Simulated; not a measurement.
ZnBiF5: do the settings matter for the field gradients?

Cell: a Materials Project structure (computed, not necessarily an observed phase), atoms as given.

```cif
data_structure
_symmetry_space_group_name_H-M 'P 1'
_symmetry_Int_Tables_number 1
_cell_length_a 5.8134
_cell_length_b 5.8156
_cell_length_c 8.3715
_cell_angle_alpha 100.184
_cell_angle_beta 108.037
_cell_angle_gamma 107.432
_cell_volume 245.16
loop_
_atom_site_label
_atom_site_type_symbol
_atom_site_fract_x
_atom_site_fract_y
_atom_site_fract_z
_atom_site_occupancy
Zn1 Zn 0.25629 0.50356 0.74924 1
Zn2 Zn 0.74046 0.49038 0.24794 1
Bi3 Bi 0.99987 0.99741 0.99762 1
Bi4 Bi 0.49581 0.99638 0.49729 1
F5 F 0.38843 0.13367 0.24427 1
F6 F 0.60581 0.85501 0.74760 1
F7 F 0.57587 0.67591 0.35663 1
F8 F 0.83376 0.22053 0.14725 1
F9 F 0.77677 0.66834 0.06577 1
F10 F 0.09765 0.70624 0.43342 1
F11 F 0.23665 0.33899 0.94044 1
F12 F 0.89699 0.28942 0.56625 1
F13 F 0.17216 0.77882 0.85206 1
F14 F 0.42728 0.31873 0.64518 1
```

Sites (sets of like atoms) are named by element and the number of their first atom in this list.

Reference run. All values are calculated (DFT, PBE, plane waves and PAW (field gradients read without the response of the frozen cores, which leaves them typically 4 to 6 % off), scalar-relativistic, 420 eV cutoff, Γ-centred 4×4×3 k-points, Fermi–Dirac smearing 0.02 eV), not measured.

Task: The input is changed as follows: `kpoints.mp_grid.grid`: [4, 4, 3] → [3, 3, 2]. What happens to V_zz (10²¹ V/m²) and η?

Result: 

| site | atom | V_zz reference | η reference | V_zz changed | η changed |
| --- | --- | --- | --- | --- | --- |
| Zn1 | 1 | -6.01 | 0.05 | -6.01 | 0.05 |
| Zn2 | 2 | -6.20 | 0.04 | -6.21 | 0.04 |
| Bi3 | 3 | 13.61 | 0.76 | 13.61 | 0.76 |
| Bi4 | 4 | 13.83 | 0.94 | 13.83 | 0.94 |
| F5 | 5 | -7.82 | 0.56 | -7.82 | 0.56 |
| F6 | 6 | -7.88 | 0.53 | -7.88 | 0.53 |
| F7 | 7 | 13.21 | 0.02 | 13.21 | 0.02 |
| F8 | 8 | 13.10 | 0.06 | 13.10 | 0.06 |
| F9 | 9 | 10.25 | 0.34 | 10.25 | 0.34 |
| F11 | 11 | 9.62 | 0.44 | 9.62 | 0.44 |
| F13 | 13 | 12.95 | 0.04 | 12.96 | 0.04 |
| F14 | 14 | 13.04 | 0.04 | 13.04 | 0.04 |

No V_zz moves by more than 0.01. The table leaves out 2 of the 14 sites, with |V_zz| up to 10.18; their tensors move by 0.01 at most along any direction. The statements above cover all sites. SCF iterations: 8 and 8. In the changed run the k-mesh is coarser than the standard one, yet the gradients stay close to the reference.

On the reference run: Spin–orbit coupling is left out, which by the program's warning shifts gradients at and beside heavy atoms such as Bi by some per cent, and by up to a factor of two.

Timing: of two timed runs behind this (inputs of 14 atoms), the shorter took 12 s of wall time and the longer 29 s, on one thread of AMD EPYC 9R14 (Zen 4). Launch command: `dft run input.yaml --threads 1 --pin off --max-ram 3072MiB --backend cpu --events-out ev --progress --plain --runs-dir out`. The hosts were shared, so the times are rough. The program was a development build.
